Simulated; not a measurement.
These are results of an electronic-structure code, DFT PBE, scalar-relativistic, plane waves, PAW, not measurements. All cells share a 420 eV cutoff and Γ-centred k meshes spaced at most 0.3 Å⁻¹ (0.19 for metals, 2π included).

Temperature and zero-point effects are left out. Larger cells and other orderings weren't all tried, so the list isn't exhaustive. The k mesh leaves about 4 meV/atom of noise in metals. Compounds of this kind are mostly antiferromagnets with correlated d electrons. The runs began with parallel moments and used no Hubbard U, so such a phase can lie too high, and one that is known to be stable (NiO, say) can come out unstable. Magnetic atoms first started from parallel or listed moments, and other orders weren't tried. The functional can misorder magnetic and non-magnetic phases.

3 distinct structures were compared, and 2 of them are shown here.

Which of these relaxed structures of Li₂CuO₂ is the lowest in energy?
A.

```cif
data_structure
_symmetry_space_group_name_H-M 'Immm'
_symmetry_Int_Tables_number 71
_cell_length_a 2.9014
_cell_length_b 3.7187
_cell_length_c 9.3199
_cell_angle_alpha 90.000
_cell_angle_beta 90.000
_cell_angle_gamma 90.000
_cell_volume 100.56
loop_
_atom_site_label
_atom_site_type_symbol
_atom_site_symmetry_multiplicity
_atom_site_Wyckoff_symbol
_atom_site_fract_x
_atom_site_fract_y
_atom_site_fract_z
_atom_site_occupancy
Li1 Li 4 j 0.50000 0.00000 0.79084 1
Cu1 Cu 2 d 0.00000 0.50000 0.00000 1
O1 O 4 i 0.50000 0.50000 0.85593 1
```

B.

```cif
data_structure
_symmetry_space_group_name_H-M 'C2/m'
_symmetry_Int_Tables_number 12
_cell_length_a 6.4722
_cell_length_b 2.8531
_cell_length_c 5.3268
_cell_angle_alpha 90.000
_cell_angle_beta 103.804
_cell_angle_gamma 90.000
_cell_volume 95.52
loop_
_atom_site_label
_atom_site_type_symbol
_atom_site_symmetry_multiplicity
_atom_site_Wyckoff_symbol
_atom_site_fract_x
_atom_site_fract_y
_atom_site_fract_z
_atom_site_occupancy
Li1 Li 4 i 0.67329 0.50000 0.64518 1
Cu1 Cu 2 b 0.00000 0.50000 0.00000 1
O1 O 4 i 0.60397 0.50000 0.25835 1
```

A. The Immm (No. 71) one; the other lies 36 meV/atom higher.

Wall-clock times, where recorded: PBE relaxation (2 atoms), 87 s on one thread; PBE cell relaxation (6 runs), 4.4 s to 13 min each on 1 to 2 threads. They ran on various AMD EPYC and Arm Neoverse processors (where recorded). Launch command of the longest: `dft run input.yaml --threads 1 --pin off --max-ram 2560MiB --backend cpu --events-out ev --progress --plain --runs-dir out`. Each time covers all that its run computed. Some hosts were shared, and the program was a development build.
